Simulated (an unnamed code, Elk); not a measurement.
## CaPd: levels with and without spin–orbit coupling

```yaml
crystal:
  lattice:
    - [3.50569, 0.00000, 0.00000]
    - [0.00000, 3.50569, 0.00000]
    - [0.00000, 0.00000, 3.50569]
  atoms:
    - { symbol: Ca, position: [0.00000, 0.00000, 0.00000] }
    - { symbol: Pd, position: [0.50000, 0.50000, 0.50000] }
```

Atoms are numbered in the order listed.

The conventional cell has a = 3.506 Å, b = 3.506 Å, c = 3.506 Å, α = 90.00°, β = 90.00°, γ = 90.00°. Around Ca (atom 1) lie 8 Pd at 3.04 Å. Pd (atom 2) has 8 Ca at 3.04 Å as nearest neighbours.

The cell is the one relaxed in the Materials Project (mp-213), not relaxed further here; entries there can be hypothetical.

Spin polarisation is left out, and whether a magnetic state lies lower isn't shown here.

Methods: DFT, PBE, all-electron APW+lo, Dirac cores, scalar-relativistic bands (Elk 11.2.3 with local patches); DFT, PBE, all-electron APW+lo, Dirac cores, scalar-relativistic bands with second-variational spin-orbit coupling (Elk 11.2.3 with local patches).

Sampling and basis: a Γ-centred 9×9×9 k mesh, Fermi–Dirac smearing of 0.0816 eV, R·Kmax = 8 on the mean sphere radius, lmax = 10, no spin polarisation; local orbitals for empty d or f shells were added to the species files; the unnamed code's LAPW agrees with Elk's plain run of this crystal in finding no gap (where the two part, Elk's levels and gaps are left out).

Levels between -6 and 4 eV, each run counted from its own valence-band top where it has a gap, else its Fermi level. Scalar levels are listed once for both spins; with the coupling every spinor state is counted. Levels near the edges of the range can cross them.

(1) At Γ (0.000, 0.000, 0.000) the scalar-relativistic levels are -5.23, -3.37 (×2), -2.03 (×3), 2.98 (×2). What are they with spin–orbit coupling?

(2) At X (0.000, 0.500, 0.000) the scalar-relativistic levels are -3.25, -2.94, -2.28 (×2), -1.89, -1.63, -0.38, 2.25, 3.48 (×2). What are they with spin–orbit coupling?

(3) At M (0.500, 0.500, 0.000) the scalar-relativistic levels are -3.41, -3.34, -2.55 (×2), -1.46, 0.18, 1.43 (×2), 3.35. What are they with spin–orbit coupling?

Results:

(1) -5.24 (×2), -3.41 (×4), -2.11 (×4), -1.86 (×2), 2.98 (×4).

(2) -3.28 (×2), -3.01 (×2), -2.37 (×2), -2.21 (×2), -1.84 (×2), -1.63 (×2), -0.38 (×2), 2.25 (×2), 3.45 (×2), 3.52 (×2).

(3) -3.44 (×2), -3.39 (×2), -2.61 (×2), -2.48 (×2), -1.45 (×2), 0.18 (×2), 1.36 (×2), 1.50 (×2), 3.35 (×2).

Wall-clock times with 2 atoms in the input: unnamed code, 28 s on one thread (processor not recorded). Each time covers all that its run computed. Some hosts were shared, and the unnamed code was a development build.
